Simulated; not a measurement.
Ta2CN:

```
Ta N C
1.0
     3.14677    0.00000    0.00000
     0.00000    3.14677    0.00000
     0.00000    0.00000    4.45770
Ta N C
2 1 1
Direct
  0.50000 0.50000 0.50000
  0.00000 0.00000 0.00000
  0.50000 0.50000 0.00000
  0.00000 0.00000 0.50000
```

The cell comes from a database or a generator and needn't be the stable form of this composition.

Base run:

| Property | Result |
| --- | --- |
| Program | unnamed code |
| Functional | r2SCAN |
| Potentials or basis | built-in PAW |
| Cutoff | 500 eV |
| Density cutoff | 2000 eV |
| k mesh | 8 × 8 × 6 |
| Occupations | fermi-dirac, width 0.05 eV |
| Spin | no spin polarisation |

Its results: band gap on the k mesh none (metal or under the smearing width); pressure -5.6 GPa.

The run is repeated on the same cell with these changes: functional from r2SCAN to PBEsol; cutoff from 500 eV to 420 eV; density cutoff from 2000 eV to 1680 eV; spin from no spin polarisation to spin-orbit coupling, no magnetisation; potential files from those of the base run to others of the same set. What comes out?

Band gap on the k mesh none (metal or under the smearing width); pressure -10.4 GPa.

Several settings changed at once, so the effect can't be laid on one alone.

Caveats: the PAW data sets come from PBE, with cores solved anew for the run's functional, which leaves a small shift of forces and pressure.

Not every run made on this cell is shown here.

Wall times with 4 atoms in the input: r2SCAN band structure, 6.2 s on 2 threads of Intel Xeon Platinum 8375C (Ice Lake); PBEsol band structure with spin-orbit coupling, 44 s on 2 threads of Arm Neoverse V1. The times give a sense of scale, and aren't a controlled comparison. The hosts were shared, so the times are rough. The program was a development build.
